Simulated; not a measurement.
Crystal: SiO2.

```
CELL_PARAMETERS angstrom
4.23317 0.00000 0.00000
0.00000 4.23317 0.00000
0.00000 0.00000 2.69349
ATOMIC_POSITIONS crystal
Si 0.00000 0.00000 0.00000
Si 0.50000 0.50000 0.50000
O 0.80684 0.19316 0.50000
O 0.30684 0.30684 0.00000
O 0.19316 0.80684 0.50000
O 0.69316 0.69316 0.00000
```

The cell comes from a database or a generator and needn't be the stable form of this composition.

Base run:

```yaml
Program: an electronic-structure code
Functional: PBEsol
Potentials_or_basis: built-in PAW
Cutoff: 420 eV
Density_cutoff: 1680 eV
k_mesh: 6 × 6 × 10
Occupations: fixed
Spin: no spin polarisation
```

Its results: band gap on the k mesh 4.98 eV, direct; pressure -6.7 GPa; largest force 0.041 eV/Å.

Q: The run is repeated on the same cell with these changes: functional from PBEsol to r2SCAN; cutoff from 420 eV to 500 eV; density cutoff from 1680 eV to 2000 eV; level from pbesol to r2scan. What comes out?

A: Band gap on the k mesh 5.97 eV, direct; pressure -9.6 GPa; largest force 0.099 eV/Å.

Caveats: the PAW data sets come from PBE, with cores solved anew for the run's functional, which leaves a small shift of forces and pressure.

Not every run made on this cell is shown here.

Wall times with 6 atoms in the input: PBEsol band structure, 1.6 s; r2SCAN band structure, 3.5 s. They ran on 2 threads of AMD EPYC 7R13 (Zen 3). This isn't a like-for-like benchmark. The hosts were shared with other jobs. The program was a development build.
